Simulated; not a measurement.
## What moves the field gradients of Mo3S4?

Cell of run 1: a structure deposited in the COD, ions relaxed with PBE at fixed cell.

```cif
data_Mo3S4
_symmetry_space_group_name_H-M 'R-3:H'
_symmetry_Int_Tables_number 148
_cell_length_a 9.2000
_cell_length_b 9.2000
_cell_length_c 10.8800
_cell_angle_alpha 90.000
_cell_angle_beta 90.000
_cell_angle_gamma 120.000
loop_
_atom_site_label
_atom_site_type_symbol
_atom_site_symmetry_multiplicity
_atom_site_Wyckoff_symbol
_atom_site_fract_x
_atom_site_fract_y
_atom_site_fract_z
Mo Mo 18 f 0.8225 0.8385 0.3894
S7 S 6 c 0.0000 0.0000 0.2194
S9 S 18 f 0.9690 0.6825 0.4182
```

One atom of each set is listed; the run and its k-mesh use a cell of 14 atoms with edges of 6.43, 6.43, 6.43 Å.

All runs are DFT with the program (plane waves and PAW, scalar-relativistic unless spin–orbit coupling is named, Γ-centred meshes, Fermi–Dirac smearing where given) in this cell.

Run 1: PBE, atoms relaxed; 420 eV, 6×6×6 k-points, smearing 0.05 eV.
Run 2: r2SCAN, at the relaxed atoms; 500 eV, 6×6×6 k-points, smearing 0.05 eV.
Run 3: PBE with spin–orbit coupling, at the relaxed atoms; 420 eV, 6×6×6 k-points, smearing 0.05 eV.
Run 4: LDA, at the relaxed atoms; 420 eV, 6×6×6 k-points, smearing 0.05 eV.
Run 5: PBEsol, at the relaxed atoms; 420 eV, 6×6×6 k-points, smearing 0.05 eV.

| run | Mo V_zz (η) | S7 V_zz (η) | S9 V_zz (η) |
| --- | --- | --- | --- |
| 1 | 2.38 (0.61) | -1.19 (0.00) | -4.26 (0.88) |
| 2 | 2.29 (0.66) | -1.19 (0.00) | -4.49 (0.91) |
| 3 | 2.38 (0.60) | -1.19 (0.00) | -4.26 (0.88) |
| 4 | ? | ? | ? |
| 5 | 2.40 (0.62) | -1.32 (0.00) | -4.09 (0.92) |

V_zz in 10²¹ V/m².

(1) Estimate the row of run 4.

Results:

(1) Mo: 2.47 (0.68); S7: -1.28 (0.00); S9: -4.03 (0.95). It lies nearest to run 5, from whose tensors on these sites it differs by 0.14 at most (largest principal value of the difference, on Mo). Taken one at a time, the functional (between the two that differ most) moves the tensors on these sites by up to 0.47 (largest principal value of the change, on S9), spin–orbit coupling by 0.03 (Mo).

In runs 1, 2, 3, 4, 5 there is no gap above 0.1 eV, so the gradients can move by 10 % or more with the k-mesh. In runs 2, 4, 5 the atoms aren't at the calculated equilibrium (largest force 0.27, 0.52, 0.33 eV/Å). The cell isn't the equilibrium one in run 4 (calculated pressure -5 GPa), and the entry's cell may itself be off.

Cost: 5 timed runs behind this (inputs of 14 atoms) took 26 s to 3.4 min of wall time each (median 46 s), on 4 threads of Intel Xeon Platinum 8259CL (Skylake/Cascade Lake). Launch command: `dft run input.yaml --threads 4 --pin off --max-ram 8192MiB --backend cpu --events-out ev --progress --plain --runs-dir out`. The hosts were shared with other jobs. The program was a development build.
